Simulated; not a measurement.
Crystal: MnAlGe.

```
Ge Mn Al
1.0
     3.91400    0.00000    0.00000
     0.00000    3.91400    0.00000
     0.00000    0.00000    5.93300
Ge Mn Al
2 2 2
Direct
  0.00000 0.50000 0.72000
  0.50000 0.00000 0.28000
  0.50000 0.50000 0.00000
  0.00000 0.00000 0.00000
  0.00000 0.50000 0.27300
  0.50000 0.00000 0.72700
```

Base run:

```yaml
Program: an electronic-structure code
Functional: PBEsol
Potentials_or_basis: all-electron LAPW, scalar-relativistic
Cutoff: 259 eV
Density_cutoff: 1037 eV
Basis_error_allowed: 0.002 eV/atom
k_mesh: 7 × 7 × 5
Occupations: fermi-dirac, width 0.05 eV
Spin: collinear spin, ferromagnetic start
Starting_moments: "[0.0, 0.0, 4.0, 4.0, 0.0, 0.0] μB"
```

Its results: pressure -5.5 GPa; net moment 3.45 μB per cell; site moments Ge -0.06; Mn +1.80; Al -0.02 μB; largest force 0.762 eV/Å.

Question: The run is repeated on the same cell with these changes: functional from PBEsol to r2SCAN. What comes out?

Answer: Pressure -0.3 GPa; net moment 4.61 μB per cell; site moments Ge -0.12; Mn +2.57; Al -0.08 μB; largest force 1.430 eV/Å.

Caveats: forces of over 1 eV/Å show positions far from the minimum, so gaps and moduli don't describe the material at rest (some runs).

Not every run made on this cell is shown here.

Wall-clock times with 6 atoms in the input: PBEsol band structure, 51 s; r2SCAN band structure, 83 s. They ran on 4 threads of Arm Neoverse V1. The times give a sense of scale, and aren't a controlled comparison. The hosts were shared, and the program was a development build.
